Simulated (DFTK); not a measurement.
# SnTe (Fm-3m) in DFTK: further runs

Aim: see how the results for SnTe move with the level of theory and the settings. Levels: LDA, r2SCAN. Tasks: equation of state, single point.

All numbers are computed with DFTK 0.8.2; they aren't measurements. Logs are shortened: lines on timing, memory, paths and dates and some standing lists are left out, and cuts for length are marked.

**1. The structure**

Symmetry: Fm-3m, No. 225, cubic system. Conventional cell: a = 6.302 Å, b = 6.302 Å, c = 6.302 Å, α = 90.00°, β = 90.00°, γ = 90.00°. Te (site symmetry m-3m) is surrounded by 6 Sn at 3.15 Å. Sn (site symmetry m-3m) is surrounded by 6 Te at 3.15 Å.

**2. Equation of state, LDA**

File run.jl:

```julia
using DFTK
using PseudoPotentialData
using Unitful, UnitfulAtomic
using LinearAlgebra, Printf
using AtomsBase
include("save.jl")
disable_threading()

cell = [[0.0, 3.15085, 3.15085],
        [3.15085, 0.0, 3.15085],
        [3.15085, 3.15085, 0.0]]u"Å"
system = periodic_system([:Te => [0.5, 0.5, 0.5],
                          :Sn => [0.0, 0.0, 0.0]],
                         cell; fractional=true)
lattice   = austrip.(hcat(cell_vectors(system)...))
symbols   = atomic_symbol(system, :) .|> Symbol
positions = [lattice \ austrip.(position(system, i)) for i in 1:length(system)]
pseudopotentials = PseudoFamily("cp2k.nc.sr.lda.v0_1.largecore.gth")
elements = Dict(s => ElementPsp(s, pseudopotentials) for s in unique(symbols))
atoms    = [elements[s] for s in symbols]

build_model(lattice, positions; symmetries=true) =
    model_DFT(lattice, atoms, positions;
              functionals=LDA(),
              temperature=austrip(0.05u"eV"),
              smearing=Smearing.FermiDirac(),
              symmetries)
Ecut  = 27.0  # hartree
kgrid = [7, 7, 7]
tol   = 1e-6
to_GPa = ustrip(uconvert(u"GPa", 1u"hartree/bohr^3"))

results["points"] = []
for scale in [0.94, 0.96, 0.98, 1.0, 1.02, 1.04, 1.06]
    println("\n=== scale = ", scale)
    model = build_model(cbrt(scale) * lattice, positions)
    basis = PlaneWaveBasis(model; Ecut, kgrid)
    t0 = time()
    scfres = self_consistent_field(basis;
                                   tol,
                                   nbandsalg=AdaptiveBands(model; n_bands_converge=10))
    seconds = time() - t0
    @printf "SCF: %d iterations, %.1f s\n" scfres.n_iter seconds
    forces = compute_forces_cart(scfres)
    stress = compute_stresses_cart(scfres)
    @printf "V = %.5f Å^3  F = %.8f Ha  max force = %.5f eV/Å  p = %.4f GPa\n" ustrip(auconvert(u"Å^3", model.unit_cell_volume)) scfres.energies.total ustrip(auconvert(u"eV/Å", maximum(norm, forces))) (-tr(stress) / 3 * to_GPa)
    push!(results["points"], save_scf!(scfres; forces, stress, d=Dict{String,Any}("seconds" => seconds, "n_matvec" => get(scfres, :n_matvec, 0))))
end

# third-order Birch-Murnaghan fit in x = V^(-2/3)
V = [0.94, 0.96, 0.98, 1.0, 1.02, 1.04, 1.06] * abs(det(lattice))
E = [p["total"] for p in results["points"]]
x = V .^ (-2 / 3)
c = [x .^ 0 x x .^ 2 x .^ 3] \ E
Δ = c[3]^2 - 3c[2] * c[4]
if Δ > 0
    x0 = (-c[3] + sqrt(Δ)) / 3c[4]
    B0 = 4 / 9 * x0^(7 / 2) * (2c[3] + 6c[4] * x0)
    @printf "V0 = %.4f Å^3  B0 = %.2f GPa\n" ustrip(auconvert(u"Å^3", x0^(-3 / 2))) B0 * to_GPa
end
```

Potentials or basis: cp2k.nc.sr.lda.v0_1.largecore.gth (LDA, GTH).

Command:

```sh
julia --threads=1 run.jl  # save.jl only writes the numbers to a file and isn't shown; printed stress counts tension as positive; times include loading and compiling
```

Output:

```text
=== scale = 0.94
n     Energy            log10(ΔE)   log10(Δρ)   Diag   Δtime
---   ---------------   ---------   ---------   ----   ------
  1   -11.82919427278                   -0.66    4.7    2.99s
  2   -11.83104496086       -2.73       -1.18    1.0    1.46s
  3   -11.83150678997       -3.34       -2.12    2.0    2.02s
  4   -11.83153767770       -4.51       -3.05    2.0    2.16s
  5   -11.83153910248       -5.85       -3.51    2.8    1.59s
  6   -11.83153915924       -7.25       -4.20    1.8    1.35s
  7   -11.83153916531       -8.22       -5.01    2.5    2.13s
  8   -11.83153916549       -9.75       -5.63    2.8    2.30s
  9   -11.83153916549      -11.55       -6.67    2.4    1.48s
SCF: 9 iterations, 17.8 s
V = 58.80863 Å^3  F = -11.83153917 Ha  max force = 0.00000 eV/Å  p = 1.4148 GPa

=== scale = 0.96
n     Energy            log10(ΔE)   log10(Δρ)   Diag   Δtime
---   ---------------   ---------   ---------   ----   ------
  1   -11.82932770401                   -0.66    4.8    2.75s
[... 43 further cycles ...]
  9   -11.83004706451      -10.99       -6.36    2.1    1.31s
SCF: 9 iterations, 16.0 s
V = 65.06486 Å^3  F = -11.83004706 Ha  max force = 0.00000 eV/Å  p = -3.0927 GPa

=== scale = 1.06
n     Energy            log10(ΔE)   log10(Δρ)   Diag   Δtime
---   ---------------   ---------   ---------   ----   ------
  1   -11.82552900540                   -0.66    4.8    2.65s
  2   -11.82821075090       -2.57       -1.18    1.0    1.10s
  3   -11.82902652177       -3.09       -2.09    2.0    1.34s
  4   -11.82906611020       -4.40       -3.02    1.9    2.00s
  5   -11.82906847092       -5.63       -3.52    2.8    1.59s
  6   -11.82906857273       -6.99       -4.06    1.9    1.91s
  7   -11.82906858368       -7.96       -4.83    2.2    1.50s
  8   -11.82906858391       -9.64       -5.26    2.5    2.15s
  9   -11.82906858393      -10.81       -6.40    1.7    1.31s
SCF: 9 iterations, 16.4 s
V = 66.31611 Å^3  F = -11.82906858 Ha  max force = 0.00000 eV/Å  p = -3.7304 GPa
V0 = 60.4336 Å^3  B0 = 49.14 GPa
```

Run time: 3 min. Hardware: 1 thread of Intel Xeon 6975P-C (Granite Rapids), shared host; peak memory 1.7 GiB.

Results:

```yaml
Equilibrium_volume: 30.22 Å³/atom
Bulk_modulus: 49 GPa
Pressure_derivative_of_the_bulk_modulus: 4.4
```

Energy against volume, from the lowest point:
| volume (Å³/atom) | energy (meV/atom) |
| --- | --- |
| 29.404 | 3.34 |
| 30.030 | 0.00 |
| 30.656 | 0.77 |
| 31.281 | 5.22 |
| 31.907 | 12.96 |
| 32.532 | 23.64 |
| 33.158 | 36.95 |

Caveat: this odd mesh misses L, where the gap lies, so gap, dielectric constants and Born charges aren't listed; GTH potentials come without recommended cutoffs, and this one wasn't checked for convergence. LDA usually gives volumes a few per cent too small.

**3. Single point, LDA, 29.40 Å³/atom (volume scaled by 0.94)**

run.jl is that of step 2.

Potentials or basis: cp2k.nc.sr.lda.v0_1.largecore.gth (LDA, GTH).

Command:

```sh
julia --threads=1 run.jl  # one pass of the loop, scale = 0.94; save.jl only writes the numbers to a file and isn't shown; printed stress counts tension as positive; times include loading and compiling
```

Wall time 18 s (1 thread of Intel Xeon 6975P-C (Granite Rapids), shared host).

The run converged. Its results:

* Free energy: -321.9526 eV
* Pressure: 1.4 GPa

Caveat: this odd mesh misses L, where the gap lies, so gap, dielectric constants and Born charges aren't listed; GTH potentials come without recommended cutoffs, and this one wasn't checked for convergence.

**4. Single point, LDA, 30.03 Å³/atom (volume scaled by 0.96)**

run.jl is that of step 3.

Command:

```sh
julia --threads=1 run.jl  # one pass of the loop, scale = 0.96; save.jl only writes the numbers to a file and isn't shown; printed stress counts tension as positive; times include loading and compiling
```

Wall time 17 s (1 thread of Intel Xeon 6975P-C (Granite Rapids), shared host).

The run converged. Its results:

- Free energy: -321.9593 eV
- Pressure: 0.3 GPa

Caveat: this odd mesh misses L, where the gap lies, so gap, dielectric constants and Born charges aren't listed; GTH potentials come without recommended cutoffs, and this one wasn't checked for convergence.

**5. Single point, LDA, 30.66 Å³/atom (volume scaled by 0.98)**

run.jl is that of step 4.

Command:

```sh
julia --threads=1 run.jl  # one pass of the loop, scale = 0.98; save.jl only writes the numbers to a file and isn't shown; printed stress counts tension as positive; times include loading and compiling
```

Run time: 17 s. Hardware: 1 thread of Intel Xeon 6975P-C (Granite Rapids), shared host.

Results (log left out):

```
Free energy : -321.9577 eV
Pressure    : -0.7 GPa
```

Caveat: this odd mesh misses L, where the gap lies, so gap, dielectric constants and Born charges aren't listed; GTH potentials come without recommended cutoffs, and this one wasn't checked for convergence.

**6. Single point, LDA, 31.28 Å³/atom**

run.jl is that of step 5.

Potentials or basis: cp2k.nc.sr.lda.v0_1.largecore.gth (LDA, GTH).

Command:

```sh
julia --threads=1 run.jl  # one pass of the loop, scale = 1.0; save.jl only writes the numbers to a file and isn't shown; printed stress counts tension as positive; times include loading and compiling
```

Run time: 17 s. Hardware: 1 thread of Intel Xeon 6975P-C (Granite Rapids), shared host.

Results (log left out):

```yaml
Free_energy: -321.9488 eV
Pressure: -1.6 GPa
```

Caveat: this odd mesh misses L, where the gap lies, so gap, dielectric constants and Born charges aren't listed; GTH potentials come without recommended cutoffs, and this one wasn't checked for convergence.

**7. Single point, LDA, 31.91 Å³/atom (volume scaled by 1.02)**

run.jl is that of step 6.

Command:

```sh
julia --threads=1 run.jl  # one pass of the loop, scale = 1.02; save.jl only writes the numbers to a file and isn't shown; printed stress counts tension as positive; times include loading and compiling
```

Run time: 17 s. Hardware: 1 thread of Intel Xeon 6975P-C (Granite Rapids), shared host.

The run converged. Its results:

```yaml
Free_energy: -321.9333 eV
Pressure: -2.4 GPa
```

Caveat: this odd mesh misses L, where the gap lies, so gap, dielectric constants and Born charges aren't listed; GTH potentials come without recommended cutoffs, and this one wasn't checked for convergence.

**8. Single point, LDA, 32.53 Å³/atom (volume scaled by 1.04)**

run.jl is that of step 7.

Command:

```sh
julia --threads=1 run.jl  # one pass of the loop, scale = 1.04; save.jl only writes the numbers to a file and isn't shown; printed stress counts tension as positive; times include loading and compiling
```

Wall time 16 s (1 thread of Intel Xeon 6975P-C (Granite Rapids), shared host).

Results (log left out):

| Property | Result |
| --- | --- |
| Free energy | -321.9120 eV |
| Pressure | -3.1 GPa |

Caveat: this odd mesh misses L, where the gap lies, so gap, dielectric constants and Born charges aren't listed; GTH potentials come without recommended cutoffs, and this one wasn't checked for convergence.

**9. Single point, LDA, 33.16 Å³/atom (volume scaled by 1.06)**

run.jl is that of step 8.

Potentials or basis: cp2k.nc.sr.lda.v0_1.largecore.gth (LDA, GTH).

Command:

```sh
julia --threads=1 run.jl  # one pass of the loop, scale = 1.06; save.jl only writes the numbers to a file and isn't shown; printed stress counts tension as positive; times include loading and compiling
```

Run time: 16 s. Hardware: 1 thread of Intel Xeon 6975P-C (Granite Rapids), shared host.

Results (log left out):

* Free energy: -321.8854 eV
* Pressure: -3.7 GPa

Caveat: this odd mesh misses L, where the gap lies, so gap, dielectric constants and Born charges aren't listed; GTH potentials come without recommended cutoffs, and this one wasn't checked for convergence.

**10. Equation of state, r2SCAN**

Edit run.jl of step 9 so:

```diff
@@ -4,3 +4,2 @@
 using LinearAlgebra, Printf
-using AtomsBase
 include("save.jl")
@@ -8,12 +7,8 @@
 
-cell = [[0.0, 3.15085, 3.15085],
-        [3.15085, 0.0, 3.15085],
-        [3.15085, 3.15085, 0.0]]u"Å"
-system = periodic_system([:Te => [0.5, 0.5, 0.5],
-                          :Sn => [0.0, 0.0, 0.0]],
-                         cell; fractional=true)
-lattice   = austrip.(hcat(cell_vectors(system)...))
-symbols   = atomic_symbol(system, :) .|> Symbol
-positions = [lattice \ austrip.(position(system, i)) for i in 1:length(system)]
-pseudopotentials = PseudoFamily("cp2k.nc.sr.lda.v0_1.largecore.gth")
+lines     = readlines("SnTe.xyz")
+cell_ang  = reshape(parse.(Float64, split(match(r"Lattice=\"([^\"]+)\"", lines[2])[1])), 3, 3)
+lattice   = austrip(1u"Å") * cell_ang
+symbols   = [Symbol(split(l)[1]) for l in lines[3:end]]
+positions = [round.(cell_ang \ parse.(Float64, split(l)[2:4]); digits=9) for l in lines[3:end]]
+pseudopotentials = PseudoFamily("cp2k.nc.sr.pbe.v0_1.semicore.gth")
 elements = Dict(s => ElementPsp(s, pseudopotentials) for s in unique(symbols))
@@ -23,3 +18,3 @@
     model_DFT(lattice, atoms, positions;
-              functionals=LDA(),
+              functionals=r2SCAN(),
               temperature=austrip(0.05u"eV"),
@@ -27,4 +22,4 @@
               symmetries)
-Ecut  = 27.0  # hartree
-kgrid = [7, 7, 7]
+Ecut  = 35.0  # hartree
+kgrid = [5, 5, 5]
 tol   = 1e-6
@@ -40,3 +35,4 @@
                                    tol,
-                                   nbandsalg=AdaptiveBands(model; n_bands_converge=10))
+                                   nbandsalg=AdaptiveBands(model; n_bands_converge=10),
+                                   solver=ScfAndersonSolver())
     seconds = time() - t0
```

File SnTe.xyz:

```xyz
2
Lattice="0.0000000000 3.1508500000 3.1508500000 3.1508500000 0.0000000000 3.1508500000 3.1508500000 3.1508500000 0.0000000000" Properties=species:S:1:pos:R:3 pbc="T T T"
Te     3.1508500000      3.1508500000      3.1508500000
Sn     0.0000000000      0.0000000000      0.0000000000
```

Potentials or basis: cp2k.nc.sr.pbe.v0_1.semicore.gth (PBE, GTH).

Command:

```sh
julia --threads=1 run.jl  # save.jl only writes the numbers to a file and isn't shown; printed stress counts tension as positive; times include loading and compiling
```

Run time: 7 min. Hardware: 1 thread of Intel Xeon 6975P-C (Granite Rapids), shared host; peak memory 1.6 GiB.

The run converged. Its results:

| Property | Result |
| --- | --- |
| Equilibrium volume | 33.17 Å³/atom (rough: see the caveat) |
| Bulk modulus | 42 GPa (rough) |

Energy against volume, from the lowest point:
| volume (Å³/atom) | energy (meV/atom) |
| --- | --- |
| 29.404 | 68.41 |
| 30.030 | 45.91 |
| 30.656 | 28.43 |
| 31.281 | 15.51 |
| 31.907 | 6.71 |
| 32.532 | 1.66 |
| 33.158 | 0.00 |

Caveat: the minimum lies near or beyond the end of the volumes run; this odd mesh misses L, where the gap lies, so gap, dielectric constants and Born charges aren't listed; GTH potentials come without recommended cutoffs, and this one wasn't checked for convergence; the potentials were made for another functional, which shifts forces and pressure. The run has no spin-orbit coupling, so splittings on Te are missing.
